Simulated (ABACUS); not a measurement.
**Ba in ABACUS: the effect of target pressure**

Ba:

```
Ba
1.0
    -2.50650    2.50650    2.50650
     2.50650   -2.50650    2.50650
     2.50650    2.50650   -2.50650
Ba
1
Direct
  0.00000 0.00000 0.00000
```

Alike in all runs:

| Quantity | Value |
| --- | --- |
| Program | ABACUS 3.10.1 |
| Task | relaxation of cell and atoms |
| Functional | PBE |
| Potentials or basis | PseudoDojo NC SR 0.4.1 PBE standard |
| Cutoff | 776 eV |
| Density cutoff | 3102 eV |
| Basis | plane waves |
| k mesh | 6 × 6 × 6 |
| Occupations | fermi-dirac, width 0.05 eV |
| Spin | no spin polarisation |

Each run relaxes the cell or the atoms first.

Question: One run gave: relaxed volume 63.61 Å³/atom. Which target pressure did it use?
A. 20 GPa
B. 0 GPa
C. 30 GPa
D. 5 GPa
E. 10 GPa

Answer: B.

```tsv
target pressure	relaxed volume (Å³/atom)
0 GPa	63.61
5 GPa	43.49
10 GPa	36.45
20 GPa	28.68
30 GPa	25.48
```

Caveats: this release of the barium file is off; the volume moved by over 15 % (some runs).

Cost: 5 timed runs behind this (PBE cell relaxation) needed 3.1 to 22 s of wall time each (median 6.7 s), on 4 MPI ranks of Intel Xeon 6975P-C (Granite Rapids). Launch command: `OMP_NUM_THREADS=1 mpirun -np 4 abacus > log`. The hosts were shared, so the times are rough.
